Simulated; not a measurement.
## InP: a vibration from a frozen displacement

Theory: DFT PBEsol, scalar-relativistic, plane waves, PAW. The runs took a 420 eV cutoff, a Γ-centred 12×12×6 mesh and Gaussian smearing (0.05 eV). No spin polarisation. Energies are free energies at this smearing, counted from the undisturbed cell; pressure is positive in compression.

The starting cell (as given, not relaxed at this level; it stands at -0.9 GPa; this wurtzite form isn't the usual structure):

```yaml
crystal:
  lattice:
    - [4.16811, 0.00000, 0.00000]
    - [-2.08406, 3.60969, 0.00000]
    - [0.00000, 0.00000, 6.83999]
  atoms:
    - { symbol: In, position: [0.66667, 0.33333, 0.50020] }
    - { symbol: In, position: [0.33333, 0.66667, 0.00020] }
    - { symbol: P, position: [0.66667, 0.33333, 0.87480] }
    - { symbol: P, position: [0.33333, 0.66667, 0.37480] }
```

Every P atom is moved by x along the Cartesian unit vector (0.000, -0.942, 0.336); the cell and all other atoms stay fixed. The cell's volume is 102.91 Å³; the moved atoms weigh 61.948 u together and the others 229.636 u.

| x (Å) | ΔE (meV/cell) | total force on the moved atoms along the move (eV/Å) | pressure (GPa) |
| --- | --- | --- | --- |
| -0.1000 | 73.93 | 1.4423 | -0.6825 |
| -0.0750 | 42.12 | 1.1011 | -0.7728 |
| -0.0500 | 18.98 | 0.7477 | -0.8370 |
| -0.0250 | 4.84 | 0.3818 | -0.8739 |
| 0.0000 | 0.00 | 0.0030 | -0.8825 |
| 0.0250 | 4.80 | -0.3893 | -0.8615 |
| 0.0500 | 19.58 | -0.7956 | -0.8096 |
| 0.0750 | 44.70 | -1.2164 | -0.7255 |
| 0.0875 | 61.26 | -1.4326 | -0.6710 |
| 0.1000 | 80.54 | -1.6526 | -0.6078 |

**Question.** What frequency belongs to this motion?

**Answer.** The force constant is k = −dF/dx = 15.423 eV/Å², from the parabola through x = -0.0250, 0 and 0.0250. In every cell the moved atoms swing against the rest, so the mass is μ = m₁m₂/(m₁ + m₂) = 48.787 u, and ν̃ = 521.5 cm⁻¹ × √(|k|/μ) = 293 cm⁻¹. To first order in x, and within 1 %, the force on every atom lies along the move and, within each of the two groups, in proportion to the atom's mass, so this is itself a mode at the zone centre of this cell, taken without macroscopic field (the transverse frequency in a polar insulator).

**Question.** How far does the harmonic law reach?

**Answer.** At x = -0.100 Å, kx²/2 = 77.11 meV against the computed 73.93 meV (-4.1 %): the well is still close to harmonic there.

Cost: 10 runs of about 9 core-minutes in all, on Arm Neoverse V2 (shared hosts).

The mode at 293 cm⁻¹ is the polar In–P bond-stretching vibration, carried mostly by the light phosphorus. That an oblique displacement is so nearly an eigenmode implies that the axial and in-plane transverse modes almost coincide, as expected when wurtzite keeps the tetrahedral surroundings of zinc blende.

The well is lopsided: at the largest displacement the positive side costs 80.54 meV and the negative side 73.93 meV, falling on either side of the harmonic value. The departure is therefore mainly cubic. Positive x drives half of the P atoms straight at an In neighbour, and shortening a bond meets steeper repulsion than stretching it.

Displacement in either direction also makes the pressure less negative, beyond what the lopsidedness explains, so the mode should stiffen on compression. The frequency lies somewhat below the measured transverse optical mode of InP, and the stretched cell probably accounts for part of this. The energies alone don't establish how far wurtzite and zinc blende differ in this frequency.
